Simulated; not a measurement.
## NbRu: computed properties

All numbers below come from DFT PBE, scalar-relativistic, plane waves, PAW.

Cutoff 420 eV; k points 14×14×14 on the computed 2-atom cell (Γ-centred); Gaussian smearing, width 0.10 eV; no spin polarisation.

The structure is relaxed at this level of theory with its symmetry kept. Whether it is the stable form of this composition wasn't checked.

```
Nb Ru
1.0
     3.17332    0.00000    0.00000
     0.00000    3.17332    0.00000
     0.00000    0.00000    3.17332
Nb Ru
1 1
Direct
  0.00000 0.00000 0.00000
  0.50000 0.50000 0.50000
```

* Space group: Pm-3m (No. 221)
* Volume per atom: 15.98 Å³
* Formation energy from the elements' standard states (uncorrected): -0.163 eV/atom
* Kohn–Sham band gap: none (metal)
* Density of states at the Fermi level: 3.27 states/eV per cell
* Löwdin character within 0.5 eV of the Fermi level: Nb 4d 52 %, Ru 4d 43 %
* Bulk modulus: 233 GPa
* Its pressure derivative: 4.3
* Bader charges (e): Nb (1 in the cell) 1.03, Ru (1 in the cell) -1.03

Time and hardware: 11 of the runs behind this took 3.6 to 24 s of wall time each (median 4 s), on 1 to 4 threads of Arm Neoverse V1 (where recorded). Some hosts were shared, and the program was a development build.
